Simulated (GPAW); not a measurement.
Runs of GPAW 26.7.0 on Ta. Symmetry: Im-3m, No. 229, cubic system. The conventional cell has a = 3.303 Å, b = 3.303 Å, c = 3.303 Å, α = 90.00°, β = 90.00°, γ = 90.00°. Ta (site symmetry m-3m) has 8 Ta at 2.86 Å as nearest neighbours. 

```csv
task,level,potentials or basis,cell,band path,band points,eigensolver,optimizer,fmax,gap on the mesh (eV),pressure (GPa),relaxed volume (Å³/atom)
band structure,RPBE,"the program's PAW data sets (release 1.2.1) made for this functional, pw",as given,"GHNGPH,PN",100,-,-,-,-,6.6,-
relaxation of cell and atoms,BLYP,"PAW data sets generated in the run's folder for this functional, pw",relaxed,-,-,davidson,LBFGS,0.02 eV/Å,none,0.0,18.79
relaxation of cell and atoms,LDA,"the program's PAW data sets (release 1.2.1) made for this functional, pw",relaxed to 20 GPa,-,-,-,FIRE,0.05 eV/Å,none,19.8,-
relaxation of cell and atoms,RPBE,"the program's PAW data sets (release 1.2.1) made for this functional, pw",relaxed,-,-,-,BFGS,0.05 eV/Å,none,0.3,(a)
band structure,r2SCAN,"GPAW PAW data sets (gpaw-data 1.2.1), pw",as given,"GHNGPH,PN",100,-,-,-,-,1.2,-
```

Alike in all rows: no spin polarisation; k mesh 11 × 11 × 11; cutoff (eV) 600; smearing fermi-dirac 0.05 eV.

**Question.** Fill in the values left out.

**Answer.** (a) 18.59.

Caveats: the real-space grid changes only in steps as the cell moves (some runs); spin-orbit coupling is left out, which moves the levels of the heavy elements (some runs); the PAW data sets were made with another functional, which shifts forces and pressure a little (some runs).

A k mesh can miss the band edges, and the runs leave out spin-orbit coupling on Ta.

A gap of «none» marks a metal or a gap under the smearing width.

Runs at the PBE level aren't shown here.

Wall time of the runs: RPBE cell relaxation, 37 s; RPBE band structure, 41 s; BLYP cell relaxation, 53 s; LDA cell relaxation, 1.9 min; r2SCAN band structure, 2.1 min. They ran on one thread of Arm Neoverse N1. Each time covers all that its run computed. The hosts were shared, so the times are rough.
